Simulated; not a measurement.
**CdS (Greenockite) under changes of volume**

One of the cells (25.121 Å³/atom); the others are scaled copies at fixed shape and fractional positions:

```
Cd S
1.0
     4.15000    0.00000    0.00000
    -2.07500    3.59401    0.00000
     0.00000    0.00000    6.73700
Cd S
2 2
Cartesian
  2.0750 1.1980 3.3685
  0.0000 2.3960 0.0000
  2.0750 1.1980 5.8949
  0.0000 2.3960 2.5264
```

| Property | Result |
| --- | --- |
| Program | unnamed code |
| Functional | r2SCAN |
| Potentials or basis | all-electron LAPW, scalar-relativistic |
| Cutoff | 227 eV (chosen from the basis error) |
| Basis error allowed | 0.002 eV/atom |
| k mesh | 7 × 7 × 4 |
| Occupations | fermi-dirac, width 0.05 eV |
| Spin | no spin polarisation |

```csv
volume (Å³/atom),energy over the lowest point (meV/atom),pressure (GPa),gap on the mesh (eV),largest force (eV/Å)
23.614,?,?,?,?
24.116,12.94,3.5,1.76,0.079
24.618,4.34,2.0,1.71,0.075
25.121,0.19,0.7,1.66,0.071
25.623,0.00,-0.5,1.61,0.067
26.126,3.38,-1.6,1.56,0.064
26.628,9.96,-2.6,1.52,0.060
```

Q: What does the run at 23.614 Å³/atom give?

A: Energy over the lowest point 26.48 meV/atom; pressure 5.2 GPa; gap on the mesh 1.81 eV; largest force 0.084 eV/Å.

Worked out: A Birch-Murnaghan fit of order 3 (a polynomial in V^(-2/3)) to the other rows has its minimum at 25.39 Å³/atom with B0 = V·E''(V) = 60 GPa and B' = 4.5 at fixed shape and positions, which overstates the stiffness. It gives 26.47 meV/atom at 23.614 Å³/atom, against the run's 26.48, and -dE/dV = 5.2 GPa, against 5.2. A straight line through the other rows of the gap, of slope -2.45 eV per unit of ln V (its deformation potential), extrapolates to 1.81 eV, against the run's 1.81.

Energies are extrapolated to zero smearing.

Spin-orbit coupling on Cd is left out.

Time and hardware: 7 timed runs behind this (r2SCAN single point; inputs of 4 atoms) took 19 to 23 s of wall time each (median 21 s), on 2 threads of Arm Neoverse V2. Launch command: `dft run input.yaml --threads 2 --pin off --max-ram 8192MiB --backend cpu --events-out ev --progress --plain --runs-dir out`. The hosts were shared, and the program was a development build.
